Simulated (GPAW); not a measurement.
Runs of GPAW 26.7.0 on LiH. The structure is cubic, space group Fm-3m (No. 225). The conventional cell has a = 4.074 Å, b = 4.074 Å, c = 4.074 Å, α = 90.00°, β = 90.00°, γ = 90.00°. Around Li (site symmetry m-3m) lie 6 H at 2.04 Å. Around H (site symmetry m-3m) lie 6 Li at 2.04 Å. 

| task | level | potentials or basis | cell | optimizer | fmax | max steps | convergence | band path | gap on the mesh (eV) | pressure (GPa) | relaxed volume (Å³/atom) |
| --- | --- | --- | --- | --- | --- | --- | --- | --- | --- | --- | --- |
| relaxation of cell and atoms | PBEsol | PAW data sets generated in the run's folder for this functional, pw | relaxed | BFGS | 0.02 eV/Å | 60 | density=1e-05 forces=0.0001 | - | 2.93 | 0.1 | 7.90 |
| single point | PBEsol | PAW data sets generated in the run's folder for this functional, pw | atoms moved at random, drawn with an rms of 0.05 Å | - | - | - | - | - | 2.98 | -2.1 | - |
| band structure | LDA | the program's PAW data sets (release 1.2.1) made for this functional, pw | as given | - | - | - | - | GXWKGLUWLK,UX | 2.83 | -3.4 | - |
| band structure | PBEsol | PAW data sets generated in the run's folder for this functional, pw | as given | - | - | - | - | GXWKGLUWLK,UX | 2.98 | -2.2 | - |
| relaxation of cell and atoms | PBEsol+D3(BJ)+ATM | PAW data sets generated in the run's folder for this functional, pw | relaxed | BFGS | 0.02 eV/Å | 60 | density=1e-05 forces=0.0001 | - | 2.89 | 0.0 | (b) |
| relaxation of cell and atoms | PBEsol+D3(BJ) | PAW data sets generated in the run's folder for this functional, pw | relaxed | BFGS | 0.02 eV/Å | 60 | density=1e-05 forces=0.0001 | - | (a) | -0.1 | 7.34 |

Alike in all rows: no spin polarisation; k mesh 11 × 11 × 11; cutoff (eV) 800; smearing fermi-dirac 0.05 eV.

Task: Fill in the values left out.

Result: (a) 2.88; (b) 7.43.

Caveats: the data sets keep Ga 3d, Li 1s and Be 1s frozen, and some such compounds lay over 1.5 % in volume off other programs; an odd mesh through Γ misses points on the zone boundary, where band edges often lie (some runs); the real-space grid changes only in steps as the cell moves (some runs); the mesh misses the band edges, which the band path finds closer together (some runs).

Run times: 6 timed runs behind this (inputs of 2 atoms) needed 12 to 64 s of wall time each (median 20 s), on one thread of Arm Neoverse V2 or Intel Xeon Platinum 8488C (Sapphire Rapids). Of these: LDA band structure, 12 s; PBEsol band structure, 14 s; PBEsol cell relaxation, 16 s; PBEsol+D3(BJ) cell relaxation, 23 s; PBEsol single point, 64 s. Each time covers all that its run computed. The hosts were shared with other jobs.
